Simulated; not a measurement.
**SrMg: moving Mg off its site**

SrMg, Pm-3m, a = 3.900 Å (as given, not relaxed at this level: 6.6 GPa). The structure is a COD entry; whether it is the stable form wasn't checked. The program: r2SCAN, PAW, 500 eV, Γ-centred 12×12×12 mesh on 2 atoms, Gaussian smearing 0.15 eV; no spin polarisation.

```yaml
crystal:
  lattice:
    - [3.90000, 0.00000, 0.00000]
    - [0.00000, 3.90000, 0.00000]
    - [0.00000, 0.00000, 3.90000]
  atoms:
    - { symbol: Sr, position: [0.50000, 0.50000, 0.50000] }
    - { symbol: Mg, position: [0.00000, 0.00000, 0.00000] }
```

Atom 2 (Mg) moves by x along the unit vector (-0.577, -0.577, -0.577), with its periodic images; all else is held. y is the free energy of the cell over the start, F the force along the path summed over the moved atoms. Symmetry makes y even in x.

| x (Å) | y (meV) | F (eV/Å) |
| --- | --- | --- |
| -0.3000 | ? | ? |
| -0.1500 | 40.2 | 0.54 |
| 0.0000 | 0.0 | 0.00 |
| 0.0375 | 2.5 | -0.13 |
| 0.0750 | 10.0 | -0.27 |
| 0.1125 | 22.5 | -0.40 |
| 0.1875 | 63.0 | -0.68 |
| 0.2250 | 91.1 | -0.82 |
| 0.2625 | 124.5 | -0.97 |

Task: Fit y = c2 x² + c4 x⁴ to the energies of the other rows, give the force constant, and predict energy and force of the missing row.

Result: Least squares on the rows shown. y = 1776.3 x² + 446.69 x⁴. The force constant is 2 c2 = 3.55 eV/Å², for the cell as given, at 6.6 GPa (for all images moving together, not for a lone atom). With two atoms in a cubic cell this is the optical mode at Γ (in a metal it hangs on mesh and smearing): ω = 521.5 √(2 c2/μ) = 225 cm⁻¹ for μ = 19.03 u. The force −dy/dx at the missing row is 1.11 eV/Å (computed 1.11). At x = -0.3000 the fit asked for gives 163.5 meV. The run gave 163.5 meV, the same to the digits shown.

Cost: 9 of the runs behind this (r2SCAN single point; inputs of 2 atoms) took 14 to 58 s of wall time each (median 57 s), on one thread of Arm Neoverse N1 or Arm Neoverse V1. Launch command: `dft run input.yaml --threads 1 --pin off --max-ram 2560MiB --backend cpu --events-out ev --progress --plain --runs-dir out`. The hosts were shared with other jobs. The program was a development build.
